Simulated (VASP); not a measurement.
EuP, 2 atoms in the cell. The structure is cubic, space group Fm-3m (No. 225). Conventional cell: a = 5.916 Å, b = 5.916 Å, c = 5.916 Å, α = 90.00°, β = 90.00°, γ = 90.00°. Around Eu (site symmetry m-3m) lie 6 P at 2.96 Å. P (site symmetry m-3m) is surrounded by 6 Eu at 2.96 Å. The cell comes from a database or a generator and needn't be the stable form of this composition.

| Quantity | Value |
| --- | --- |
| Program | VASP 6.6.1 |
| Task | single point |
| Functional | PBE |
| Potentials or basis | VASP PAW PBE potentials, release 64 (Eu, P) |
| Cutoff | 520 eV |
| k mesh | 8 × 8 × 8 |
| Occupations | fermi-dirac, width 0.05 eV |
| Spin | collinear spin, ferromagnetic start |
| Starting moments | [7.0, 0.0] μB |
| Further INCAR settings | ALGO = Normal; EDIFF = 1e-07; NBANDS = 22 |

Potentials or basis: VASP PAW PBE potentials, release 64 (Eu, P).

The run is started by

```bash
$ cat potpaw_PBE.64/Eu/POTCAR potpaw_PBE.64/P/POTCAR > POTCAR
$ mpirun -np 1 vasp_std > vasp.out
```

Hardware: 1 thread of AMD EPYC 9R45 (Zen 5), on a shared host.

Question: Estimate the wall time of this run.

Answer: Wall time 78 s on 1 thread of AMD EPYC 9R45 (Zen 5) (shared host), peak memory 0.2 GiB. Counts: scf iterations 22, k points 29.
